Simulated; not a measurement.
Energy landscape near a Ti3Sn structure

Theory: DFT PBEsol, scalar-relativistic, plane waves, PAW.

Settings: cutoff 420 eV, Γ-centred mesh 10×10×10 on the computed 4-atom cell, Gaussian smearing of 0.10 eV; no spin polarisation.

Reference cell:

```yaml
crystal:
  lattice:
    - [4.15693, 0.00000, 0.00000]
    - [0.00000, 4.15693, 0.00000]
    - [0.00000, 0.00000, 4.15693]
  atoms:
    - { symbol: Ti, position: [0.50000, 0.50000, 0.00000] }
    - { symbol: Ti, position: [0.50000, 0.00000, 0.50000] }
    - { symbol: Ti, position: [0.00000, 0.50000, 0.50000] }
    - { symbol: Sn, position: [0.00000, 0.00000, 0.00000] }
```

Each variant moves atoms of this cell by the vectors given, if any (Å), and then applies a symmetric strain (tensor components, Cartesian axes). The reference cell isn't relaxed at this level. Energies are per atom at zero smearing, counted from the lowest variant. Pressure is positive in compression.

1. strain (xx yy zz yz xz xy, %) -1.25 -1.25 -1.25 0.00 0.00 0.00
2. strain (xx yy zz yz xz xy, %) -3.24 -4.83 -3.41 -0.17 0.07 -0.36; moves: Ti1 (0.033, -0.004, -0.072); Ti2 (0.016, 0.087, -0.013); Ti3 (-0.166, 0.016, 0.144); Sn4 (0.117, -0.099, -0.060)
3. strain (xx yy zz yz xz xy, %) -0.06 -0.06 -0.06 0.00 0.00 0.00
4. strain (xx yy zz yz xz xy, %) -0.61 -0.61 -0.61 0.00 0.00 0.00
5. strain (xx yy zz yz xz xy, %) -2.16 -2.16 -2.16 0.00 0.00 0.00
6. strain (xx yy zz yz xz xy, %) -2.44 -2.44 -2.44 0.00 0.00 0.00

| variant | ΔE (meV/atom) | P (GPa) | largest force (eV/Å) | gap on mesh (eV) | space group |
| --- | --- | --- | --- | --- | --- |
| 1 | 0.0 | 0.72 | 0.00 | 0 | Pm-3m |
| 2 | 171.7 | 15.14 | 2.63 | 0 | P1 |
| 3 | 5.7 | -3.48 | 0.00 | 0 | Pm-3m |
| 4 | ? | ? | ? | ? | ? |
| 5 | 7.5 | 4.42 | 0.00 | 0 | Pm-3m |
| 6 | ? | ? | ? | ? | ? |

Question: Give the withheld rows.

Answer:
| variant | ΔE (meV/atom) | P (GPa) | largest force (eV/Å) | gap on mesh (eV) | space group |
| --- | --- | --- | --- | --- | --- |
| 4 | 1.0 | -1.62 | 0.00 | 0 | Pm-3m |
| 6 | 11.9 | 5.63 | 0.00 | 0 | Pm-3m |

Cost: 6 timed runs behind this (PBEsol single point; inputs of 4 atoms) needed 13 s to 3.2 min of wall time each (median 15 s), on one thread (processor not recorded). Launch command: `dft run input.yaml --threads 1 --pin off --max-ram 1331MiB --backend cpu --events-out ev --progress --plain --runs-dir out`. The program was a development build.
